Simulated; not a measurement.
Ti2AlC: relaxation of cell and atoms with RPBE

Crystal: Ti2AlC.

```
Ti Al C
1.0
     3.05745    0.00000    0.00000
    -1.52872    2.64783    0.00000
     0.00000    0.00000   13.68598
Ti Al C
4 2 2
Direct
  0.33333 0.66667 0.41599
  0.66667 0.33333 0.91599
  0.66667 0.33333 0.58401
  0.33333 0.66667 0.08401
  0.66667 0.33333 0.25000
  0.33333 0.66667 0.75000
  0.00000 0.00000 0.50000
  0.00000 0.00000 0.00000
```

The cell comes from a database or a generator and needn't be the stable form of this composition.

| Property | Result |
| --- | --- |
| Program | unnamed code |
| Task | relaxation of cell and atoms |
| Functional | RPBE |
| Potentials or basis | built-in PAW |
| Cutoff | 420 eV (not typed: the program's choice for these potentials) |
| k mesh | 10 × 10 × 2 |
| Occupations | fermi-dirac, width 0.05 eV |
| Spin | no spin polarisation |

```json
{"Relaxed volume": "14.27 Å³/atom", "Relaxed cell": "a = 3.085 Å, b = 3.085 Å, c = 13.847 Å, α = 90.00°, β = 90.00°, γ = 120.00°", "Space group after relaxing (to 0.05 Å)": "P6_3/mmc (No. 194)", "Energy gained by relaxing": "5.4 meV/atom", "Ionic steps": "6", "Pressure after relaxing": "0.0 GPa", "Band gap on the k mesh": "none (metal or under the smearing width)"}
```

The path:
| step | energy change (eV) | largest force (eV/Å) | volume (Å³) |
| --- | --- | --- | --- |
| 1 | 0.0000 | 0.0175 | 110.80 |
| 2 | -0.0145 | 0.3153 | 116.19 |
| 3 | -0.0399 | 0.0439 | 114.20 |
| 4 | -0.0403 | 0.0105 | 114.12 |
| 5 | -0.0403 | 0.0001 | 114.16 |
| 6 | -0.0429 | 0.0001 | 114.16 |

Final structure:
```cif
data_structure
_symmetry_space_group_name_H-M 'P 1'
_symmetry_Int_Tables_number 1
_cell_length_a 3.0855
_cell_length_b 3.0855
_cell_length_c 13.8469
_cell_angle_alpha 90.000
_cell_angle_beta 90.000
_cell_angle_gamma 120.000
_cell_volume 114.16
loop_
_atom_site_label
_atom_site_type_symbol
_atom_site_fract_x
_atom_site_fract_y
_atom_site_fract_z
_atom_site_occupancy
Ti1 Ti 0.33333 0.66667 0.41689 1
Ti2 Ti 0.66667 0.33333 0.91689 1
Ti3 Ti 0.66667 0.33333 0.58311 1
Ti4 Ti 0.33333 0.66667 0.08311 1
Al1 Al 0.66667 0.33333 0.25000 1
Al2 Al 0.33333 0.66667 0.75000 1
C1 C 0.00000 0.00000 0.50000 1
C2 C 0.00000 0.00000 0.00000 1
```

Levels at points of the mesh, in eV from the Fermi level:
| k point | band 29 | band 30 | band 31 | band 32 | band 33 | band 34 | band 35 | band 36 |
| --- | --- | --- | --- | --- | --- | --- | --- | --- |
| (0.00, 0.00, 0.00) | 0.38 | 0.68 | 0.86 | 0.86 | 0.88 | 0.88 | 1.72 | 1.72 |
| (0.00, 0.00, -0.50) | 0.55 | 0.55 | 0.87 | 0.87 | 0.87 | 0.87 | 1.74 | 1.74 |
| (0.00, -0.50, 0.00) | -1.27 | -1.24 | -0.77 | -0.76 | 1.55 | 2.01 | 2.12 | 2.33 |
| (0.00, -0.50, -0.50) | -1.25 | -1.25 | -0.76 | -0.76 | 1.80 | 1.80 | 2.22 | 2.22 |

Wall time 11 s on 4 threads of Arm Neoverse V2, with other jobs on the host, peak memory 0.52 GiB.

Caveat: the plane-wave basis is chosen anew once the cell has moved, so the energies of steps on either side of that aren't comparable; the PAW data sets come from PBE, with cores solved anew for the run's functional, which leaves a small shift of forces and pressure.
